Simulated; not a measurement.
## Density of states of BaAgBi

```cif
data_structure
_symmetry_space_group_name_H-M 'P 1'
_symmetry_Int_Tables_number 1
_cell_length_a 4.9423
_cell_length_b 4.9423
_cell_length_c 9.1251
_cell_angle_alpha 90.000
_cell_angle_beta 90.000
_cell_angle_gamma 120.000
_cell_volume 193.03
loop_
_atom_site_label
_atom_site_type_symbol
_atom_site_fract_x
_atom_site_fract_y
_atom_site_fract_z
_atom_site_occupancy
Ba1 Ba 0.00000 0.00000 0.00000 1
Ba2 Ba 0.00000 0.00000 0.50000 1
Ag1 Ag 0.33333 0.66667 0.25000 1
Ag2 Ag 0.66667 0.33333 0.75000 1
Bi1 Bi 0.33333 0.66667 0.75000 1
Bi2 Bi 0.66667 0.33333 0.25000 1
```

The runs use the primitive cell with vectors (4.942, 0.000, 0.000), (-2.471, 4.280, 0.000), (0.000, 0.000, 9.125) Å, to which the k mesh refers.

Structure: COD 2200912, as refined from experiment and not relaxed.

Spin–orbit coupling is left out, though it moves levels of the heavy atoms by tenths of an eV or more.

These are results of DFT, PBE, all-electron LAPW, scalar-relativistic, not measurements.

The runs use a Γ-centred 7×7×4 k mesh, Fermi–Dirac smearing of 0.08 eV, basis error target 1 meV/atom, no spin polarisation.

States per eV and cell, averaged over 0.4 eV, from -5.4 to 3.6 eV, with energies (bin centres) from the Fermi level; empty bins are left out. The partial columns, the largest 4 alone, are projections on Löwdin-orthogonalised atomic shells (those that the program's projection atoms carry: the occupied ones and, for some elements, an empty d or f shell; other empty shells have no column), summed over atoms of an element. Weights on diffuse s and p shells depend on that basis and aren't pure angular character.

```
E (eV)  total  Ag 4d  Bi 6p  Ag 5s  Ba 6s
  -5.3   9.19   7.69   1.19   0.14   0.07
  -4.9  31.23  29.39   1.31   0.16   0.15
  -4.5   9.58   9.10   0.05   0.07   0.12
  -4.1   0.27   0.07   0.08   0.09   0.02
  -3.7   3.46   0.68   1.28   1.18   0.10
  -3.3   2.56   0.42   1.03   0.82   0.06
  -2.9   2.24   0.29   1.03   0.45   0.22
  -2.5   1.54   0.13   0.88   0.18   0.18
  -2.1   4.24   0.23   3.02   0.20   0.39
  -1.7   3.93   0.24   2.83   0.19   0.27
  -1.3   7.79   0.46   6.27   0.11   0.14
  -0.9   3.21   0.21   2.57   0.03   0.01
  -0.5   0.67   0.06   0.48   0.01   0.01
  -0.1   0.08   0.01   0.05   0.00   0.00
   0.3   0.70   0.01   0.09   0.15   0.05
   0.7   5.76   0.05   0.50   0.48   0.39
   1.1   3.46   0.04   0.39   0.37   0.20
   1.5   2.76   0.03   0.40   0.46   0.30
   1.9   4.57   0.06   0.68   0.86   0.56
   2.3   4.31   0.04   0.44   0.36   0.41
   2.7   4.43   0.03   0.37   0.29   0.25
   3.1   5.14   0.03   0.26   0.19   0.26
   3.5   7.80   0.03   0.35   0.16   0.32
```

(1) Where is the centre of the filled Ag 4d states between -14 eV and the top of the filled states?

## Answers

(1) -4.79 eV from the Fermi level.

The run behind this (6 atoms in its input) took 2.2 min of wall time on 2 threads (processor not recorded). The program was a development build.
